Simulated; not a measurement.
## AlRh: the effect of functional

AlRh:

```xyz
2
Lattice="2.9970 0.0000 0.0000 0.0000 2.9970 0.0000 0.0000 0.0000 2.9970" Properties=species:S:1:pos:R:3 pbc="T T T"
Rh    1.4985    1.4985    1.4985
Al    0.0000    0.0000    0.0000
```

The cell comes from a database or a generator and needn't be the stable form of this composition.

The cell isn't the ideal one: volume scaled by 1.02.

Alike in all runs:

| Item | Value |
| --- | --- |
| Program | unnamed code |
| Task | single point |
| Potentials or basis | all-electron LAPW, scalar-relativistic |
| Cutoff | 242 eV (chosen from the basis error) |
| Basis error allowed | 0.001 eV/atom |
| k mesh | 9 × 9 × 9 |
| Occupations | fermi-dirac, width 0.05 eV |
| Spin | no spin polarisation |

| functional | pressure (GPa) |
| --- | --- |
| LDA | -9.9 |
| PBEsol | ? |
| r2SCAN | -3.9 |

Q: What does the run with functional PBEsol give?

A: Pressure -5.1 GPa.

Runs at the PBE level aren't shown here.

Wall times with 2 atoms in the input: LDA single point, 6.3 s; PBEsol single point, 9 s; r2SCAN single point, 11 s. They ran on one thread of Intel Xeon at 2.7 GHz. The times give a sense of scale, and aren't a controlled comparison. The hosts were shared, and the program was a development build.
